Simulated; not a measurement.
## ZnO: Se on an O site

All numbers are calculated (PBEsol, no spin polarisation, no spin-orbit coupling; PAW set soft_2, 420 eV, k-mesh 2×2×2 shifted by half a step), not measured.

The relaxed host crystal (Kohn–Sham gap 0.70 eV):

```
CELL_PARAMETERS angstrom
3.23052 0.00000 0.00000
-1.61526 2.79771 0.00000
0.00000 0.00000 5.21394
ATOMIC_POSITIONS crystal
Zn 0.66667 0.33333 0.50064
Zn 0.33333 0.66667 0.00064
O 0.66667 0.33333 0.87967
O 0.33333 0.66667 0.37967
```

Supercell of 36 atoms, rows of the matrix [[1,-1,-1],[-2,-1,-1],[1,2,-1]] times the cell vectors; Se on an O site at (0.667, 0.333, 0.880) in fractions of the cell above. Atoms are relaxed at the host's cell.

**Question.** How does the lattice relax around the defect, and where do the electrons go?

**Answer.** Distances from the Se atom (Å), by shell of the perfect crystal:

```csv
shell,perfect crystal,"relaxed, charge 0"
4 Zn,1.97,2.30
12 O,3.22 (3.21 to 3.23),3.30 (3.27 to 3.35)
1 Zn,3.24,3.23
```

| charge | gap of the cell on the mesh (eV) | carriers |
| --- | --- | --- |
| 0 | 1.80 | none in the bands |

On this mesh the host's own supercell has a gap of 1.98 eV.

Formation energy of the neutral defect: 3.04 eV, taking atoms from and to the elements' standard states (no corrections for gases), so it belongs to those chemical potentials alone.

Relaxed cell at charge 0:

```
ZnO Se_O charge 0
1.0
     4.8458   -2.7977   -5.2139
    -4.8458   -2.7977   -5.2139
     0.0000    5.5954   -5.2139
Zn Se O
18 1 17
Direct
  0.2990 0.2990 0.9657
  0.9415 0.2812 0.2717
  0.6050 0.9415 0.9479
  0.6050 0.2812 0.6082
  0.2812 0.9415 0.2717
  0.9415 0.6050 0.9479
  0.9451 0.9451 0.6117
  0.6151 0.6151 0.2818
  0.2812 0.6050 0.6082
  0.2265 0.5601 0.2267
  0.8899 0.5560 0.5566
  0.5601 0.2265 0.2267
  0.5601 0.5601 0.8932
  0.2277 0.2277 0.5101
  0.8899 0.8899 0.2227
  0.8435 0.2277 0.8943
  0.5560 0.8899 0.5566
  0.2277 0.8435 0.8943
  0.1516 0.1516 0.8183
  0.8142 0.1511 0.1551
  0.4884 0.8142 0.8178
  0.4884 0.1511 0.4809
  0.1511 0.8142 0.1551
  0.8142 0.4884 0.8178
  0.8177 0.8177 0.4843
  0.4877 0.4877 0.1544
  0.1511 0.4884 0.4809
  0.0966 0.4382 0.1049
  0.7635 0.4289 0.4301
  0.4382 0.0966 0.1049
  0.4382 0.4382 0.7632
  0.0904 0.0904 0.4145
  0.7635 0.7635 0.0956
  0.7478 0.0904 0.7571
  0.4289 0.7635 0.4301
  0.0904 0.7478 0.7571
```

Caveats: semilocal functionals make gaps too small, which shifts levels too; small supercell, so energies and levels can be off by tenths of an eV; the atoms kept the symmetry of the start, so a distorted state could lie lower.

Run times: 4 of the runs behind this (inputs of 4 to 36 atoms) took 1.7 to 37 s of wall time each, on 8 threads of Arm Neoverse V1. Of these: PBEsol cell relaxation (4 atoms), 4.1 s; PBEsol single point (36 atoms), 5 s; PBEsol relaxation (36 atoms), 37 s. Launch command: `dft run input.yaml --threads 8 --pin off --max-ram 16384MiB --backend cpu --events-out ev --progress --plain --runs-dir out`. The times give a sense of scale, and aren't a controlled comparison. The machines were shared with other jobs. The program was a development build.
